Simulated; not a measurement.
Crystal: CrCl3.

```
CELL_PARAMETERS angstrom
2.99806 1.73093 5.96174
-2.99806 1.73093 5.96174
0.00000 -3.46186 5.96174
ATOMIC_POSITIONS crystal
Cr 0.33347 0.33347 0.33347
Cr 0.66653 0.66653 0.66653
Cl 0.92562 0.28101 0.56935
Cl 0.43065 0.07438 0.71899
Cl 0.07438 0.71899 0.43065
Cl 0.28101 0.56935 0.92562
Cl 0.71899 0.43065 0.07438
Cl 0.56935 0.92562 0.28101
```

The cell is a database's computed one.

Base run:

- Program: an electronic-structure code
- Functional: PBEsol
- Potentials or basis: built-in PAW
- Cutoff: 420 eV (not typed: the program's choice for these potentials)
- k mesh: 6 × 6 × 6
- Occupations: fermi-dirac, width 0.05 eV
- Spin: collinear spin, ferromagnetic start
- Starting moments: [3.0, 3.0, 0.0, 0.0, 0.0, 0.0, 0.0, 0.0] μB
- Hubbard terms: Cr d U = 6 eV

Its results: band gap on the k mesh 2.27 eV, indirect (least direct gap 2.30 eV); pressure 1.3 GPa; net moment 6.00 μB per cell; site moments Cr +2.96; Cl -0.11 μB; largest force 0.183 eV/Å.

Q: The run is repeated on the same cell with these changes: hubbard terms from Cr d U = 6 eV to Cr d U = 5 eV. What comes out?

A: Band gap on the k mesh 2.31 eV, indirect (least direct gap 2.33 eV); pressure 0.7 GPa; net moment 6.00 μB per cell; site moments Cr +2.90; Cl -0.09 μB; largest force 0.090 eV/Å.

Caveats: the magnetic or orbital state may not be the lowest; only a ferromagnetic start was run, and an antiferromagnetic order may lie lower in energy; the PAW data sets come from PBE, with cores solved anew for the run's functional, which leaves a small shift of forces and pressure; the density of states is complete only up to the lowest level of the last band computed.

A k mesh can miss the band edges.

Of two timed runs behind this (inputs of 8 atoms), the shorter took 58 s of wall time and the longer 59 s, on 4 threads of Arm Neoverse V2. Launch command: `dft run input.yaml --threads 4 --pin off --max-ram 11264MiB --backend cpu --events-out ev --progress --plain --runs-dir out`. The hosts were shared, and the program was a development build.
